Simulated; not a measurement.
# AlGaP2 (P-4m2), tetragonal deformation path

Method: DFT LDA, scalar-relativistic, plane waves, PAW. Cutoff 420 eV, Γ-centred 8×8×6 k-points, Gaussian smearing of 0.05 eV. No spin polarisation. Energies are free energies at this smearing, counted from the undisturbed cell; pressure is positive in compression.

Reference structure (as given, not relaxed at this level; it stands at -2.3 GPa, and it needn't be the usual structure):

```
Al Ga P
1.0
     3.86549    0.00000    0.00000
     0.00000    3.86549    0.00000
     0.00000    0.00000    5.45561
Al Ga P
1 1 2
Direct
  0.50000 0.50000 0.50000
  0.00000 0.00000 0.00000
  0.00000 0.50000 0.25039
  0.50000 0.00000 0.74961
```

At fixed volume and fractional coordinates, lengths along (0.000, 0.000, 1.000) are scaled against those across it; ρ is that ratio over its starting value.

```
    ρ  ΔE (meV/atom) pressure (GPa) gap on the mesh (eV)
0.850           65.1            -3.1                  0.37
0.920           19.1            -2.5                  0.94
0.960            4.9            -2.3                  1.25
1.000            0.0            -2.3                  1.48
1.050              ?               ?                  1.26
1.100              ?               ?                  1.01
1.200          122.9            -2.9                  0.47
```

Q: Give the withheld values.

A: ΔE (meV/atom) at ρ = 1.050: 7.4; pressure (GPa) at ρ = 1.050: -2.3; ΔE (meV/atom) at ρ = 1.100: 30.4; pressure (GPa) at ρ = 1.100: -2.5.

Cost: 7 runs of about 2.2 core-minutes in all, on Arm Neoverse N1 (shared hosts).